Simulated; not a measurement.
Li8ZrO6 (R-3) from a database of computed structures at its r2SCAN geometry, run in a PAW code at 2 levels of theory. Spin-unpolarised throughout; all numbers are computed.

The HSE06 input:
```yaml
crystal:
  lattice:
    - [2.7283298239, 1.5752019583, 5.1403984014]
    - [-2.7283298239, 1.5752019583, 5.1403984014]
    - [0.0, -3.1504039166, 5.1403984014]
  atoms:
    - { symbol: Li, position: [0.1038791206, 0.7663129724, 0.4954327422] }
    - { symbol: Li, position: [0.5045672578, 0.8961208794, 0.2336870276] }
    - { symbol: Li, position: [0.2336870276, 0.5045672578, 0.8961208794] }
    - { symbol: Li, position: [0.3447048964, 0.3447048964, 0.3447048964] }
    - { symbol: Li, position: [0.6552951036, 0.6552951036, 0.6552951036] }
    - { symbol: Li, position: [0.7663129724, 0.4954327422, 0.1038791206] }
    - { symbol: Li, position: [0.4954327422, 0.1038791206, 0.7663129724] }
    - { symbol: Li, position: [0.8961208794, 0.2336870276, 0.5045672578] }
    - { symbol: Zr, position: [0.0, 0.0, 0.0] }
    - { symbol: O, position: [0.2357559725, 0.9073245827, 0.6118615625] }
    - { symbol: O, position: [0.3881384375, 0.7642440275, 0.0926754173] }
    - { symbol: O, position: [0.0926754173, 0.3881384375, 0.7642440275] }
    - { symbol: O, position: [0.9073245827, 0.6118615625, 0.2357559725] }
    - { symbol: O, position: [0.6118615625, 0.2357559725, 0.9073245827] }
    - { symbol: O, position: [0.7642440275, 0.0926754173, 0.3881384375] }
kpoints:
  mp_grid: { grid: [4, 4, 4] }
  band_path:
    path:
      - [0.0, 0.0, 0.0]
      - [-0.5, -0.5, -0.5]
      - [-0.5, -0.2292685887, -0.7707314113]
      - [-0.2292685887, 0.2292685887, -0.5]
      - [0.0, 0.0, -0.5]
      - [0.0, 0.3646342943, -0.3646342943]
      - [-0.3646342943, 0.0, -0.6353657057]
      - [-0.5, 0.0, -0.5]
      - [0.0, 0.5, 0.5]
      - [0.1666666667, 0.3333333333, -0.1666666667]
    npoints: 1
hamiltonian:
  xc: hse06
scf:
  occupations: { method: fixed }
  n_extra_bands: 7
output:
  forces: true
  stress: true
  eigenvalues: true
```

Main results, then, where recorded, the levels near the gap in eV from the Fermi energy (columns number the bands from 0), one row a point of the path (Γ, T, H₂, H₀, L, S₀, S₂, F, F, (1/6, 1/3, -1/6)):
```
Crystal: 15 atoms, lattice volume = 132.550 Å³
Symmetry: 6 space group operations
Space group: R-3 (ITA 148)
```
```
Basis set: ecut = 420 eV, 2555 PW (Γ)
k-points: 14 of 64
Exchange kernel: α = 0.2500, screened, ω = 0.2079 Å⁻¹, Wigner–Seitz truncation, v(0) = 1046.2505 eV·Å³, q-mesh 4×4×4
hybrid outer 1: dexx = +2.935e-2 eV, tail = 5.61e-5 eV
hybrid outer 2: dexx = +5.842e-7 eV, tail = 1.22e-8 eV, Δε = 2.35e-3 eV, ΔF = 3.49e-3 eV/Å
hybrid SCF converged: 2 outer / 11 inner (+2 warm-up)
Free energy (F): -9246.214597 eV
Fermi energy:    3.694477 eV
--- Forces (eV/Å), atoms counted from 1 ---
  atom   1  Li      0.00535    -0.01303    -0.00057
  atom   2  Li    -0.00861    -0.01115      0.00057
  atom   3  Li      0.01396    -0.00188      0.00057
  atom   4  Li      0.00000      0.00000      0.02559
  atom   5  Li      0.00000      0.00000    -0.02559
  atom   6  Li    -0.01396      0.00188    -0.00057
  atom   7  Li      0.00861      0.01115    -0.00057
  atom   8  Li    -0.00535      0.01303      0.00057
  atom   9  Zr      0.00000      0.00000      0.00000
  atom  10  O     -0.07514    -0.11492      0.09558
  atom  11  O     -0.13710      0.00761    -0.09558
  atom  12  O       0.06196    -0.12254    -0.09558
  atom  13  O     -0.06196      0.12254      0.09558
  atom  14  O       0.13710    -0.00761      0.09558
  atom  15  O       0.07514      0.11492    -0.09558
--- Stress (GPa, compression-positive) ---
       -0.989745      -0.000004       0.000000
        0.000004      -0.989745       0.000000
        0.000000       0.000000      -0.964017
  P = ⅓ Tr σ = -0.9812 GPa (-9.812 kbar)
```
```tsv
band_31	band_32	band_33	band_34	band_35	band_36	band_37	band_38
-0.359	-0.359	-0.059	-0.059	0.000	7.245	7.245	7.396
-0.881	-0.256	-0.256	-0.238	-0.238	7.381	7.381	7.525
-0.705	-0.689	-0.470	-0.374	-0.269	6.722	6.920	7.333
-0.705	-0.689	-0.470	-0.374	-0.269	6.722	6.920	7.333
-0.640	-0.478	-0.434	-0.432	-0.287	6.740	7.083	7.376
-0.682	-0.530	-0.451	-0.344	-0.286	6.691	6.868	7.303
-0.682	-0.530	-0.451	-0.344	-0.286	6.691	6.868	7.303
-0.785	-0.505	-0.454	-0.381	-0.347	6.653	6.927	7.427
-0.785	-0.505	-0.454	-0.381	-0.347	6.653	6.927	7.427
-0.752	-0.551	-0.489	-0.316	-0.203	6.737	6.985	7.305
```

HSE06 gives an indirect gap of 6.65 eV, from Γ to F; the least direct gap is 6.94 eV at k = (1/6, 1/3, -1/6).

PBE0. Against the first input these blocks differ (the band path and keys that only write files left aside):
```yaml
hamiltonian:
  xc: pbe0
```

```
Basis set: ecut = 420 eV, 2555 PW (Γ)
k-points: 14 of 64
Exchange kernel: α = 0.2500, full range, Wigner–Seitz truncation, v(0) = 14398.8967 eV·Å³, q-mesh 4×4×4
hybrid outer 1: dexx = +3.868e-2 eV, tail = 5.49e-5 eV
hybrid outer 2: dexx = +1.162e-6 eV, tail = 1.56e-8 eV, Δε = 1.79e-3 eV, ΔF = 1.13e-2 eV/Å
hybrid outer 3: dexx = +1.430e-9 eV, tail = 3.18e-10 eV, Δε = 3.07e-5 eV, ΔF = 1.71e-4 eV/Å
hybrid SCF converged: 3 outer / 14 inner (+2 warm-up)
Free energy (F): -9246.733914 eV
Fermi energy:    3.300053 eV
--- Forces (eV/Å), atoms counted from 1 ---
  atom   1  Li      0.00685    -0.01638      0.00117
  atom   2  Li    -0.01076    -0.01412    -0.00117
  atom   3  Li      0.01761    -0.00226    -0.00117
  atom   4  Li      0.00000      0.00000      0.02205
  atom   5  Li      0.00000      0.00000    -0.02205
  atom   6  Li    -0.01761      0.00226      0.00117
  atom   7  Li      0.01076      0.01412      0.00117
  atom   8  Li    -0.00685      0.01638    -0.00117
  atom   9  Zr      0.00000      0.00000      0.00000
  atom  10  O     -0.07505    -0.11320      0.09697
  atom  11  O     -0.13556      0.00840    -0.09697
  atom  12  O       0.06051    -0.12159    -0.09697
  atom  13  O     -0.06051      0.12159      0.09697
  atom  14  O       0.13556    -0.00840      0.09697
  atom  15  O       0.07505      0.11320    -0.09697
--- Stress (GPa, compression-positive) ---
       -0.946577      -0.000005       0.000000
        0.000005      -0.946577       0.000000
        0.000000       0.000000      -0.916741
  P = ⅓ Tr σ = -0.9366 GPa (-9.366 kbar)
```
```tsv
band_31	band_32	band_33	band_34	band_35	band_36	band_37	band_38
-0.368	-0.368	-0.061	-0.061	0.000	8.021	8.021	8.168
-0.892	-0.264	-0.264	-0.243	-0.243	8.159	8.159	8.299
-0.713	-0.698	-0.479	-0.382	-0.276	7.485	7.689	8.107
-0.713	-0.698	-0.479	-0.382	-0.276	7.485	7.689	8.107
-0.648	-0.488	-0.441	-0.440	-0.290	7.506	7.856	8.151
-0.691	-0.540	-0.455	-0.353	-0.293	7.454	7.635	8.078
-0.691	-0.540	-0.455	-0.353	-0.293	7.454	7.635	8.078
-0.800	-0.518	-0.460	-0.384	-0.356	7.415	7.695	8.204
-0.800	-0.518	-0.460	-0.384	-0.356	7.415	7.695	8.204
-0.761	-0.558	-0.498	-0.322	-0.209	7.500	7.756	8.079
```

With PBE0 the valence top lies at Γ and the conduction bottom at F, 7.42 eV higher; the smallest vertical gap, at k = (1/6, 1/3, -1/6), is 7.71 eV. With the atoms held, the mean pressure is -0.9 GPa (compression positive). The stress of a hybrid is loosely converged here.

Totals of different functionals can't be compared.

The runs are scalar-relativistic, without spin-orbit coupling.

The meshes of the hybrids are coarse, so their gaps aren't converged to the digits shown.

Wall times with 15 atoms in the input: PBE band structure, 15 s; PBE relaxation, 23 s; r2SCAN relaxation, 39 s; HSE06 single point, 73 s; PBE0 single point, 91 s. They ran on one NVIDIA H100 GPU, with 2 threads of AMD EPYC 7R13 (Zen 3). The times give a sense of scale, and aren't a controlled comparison. The hosts were shared with other jobs. The program was a development build.
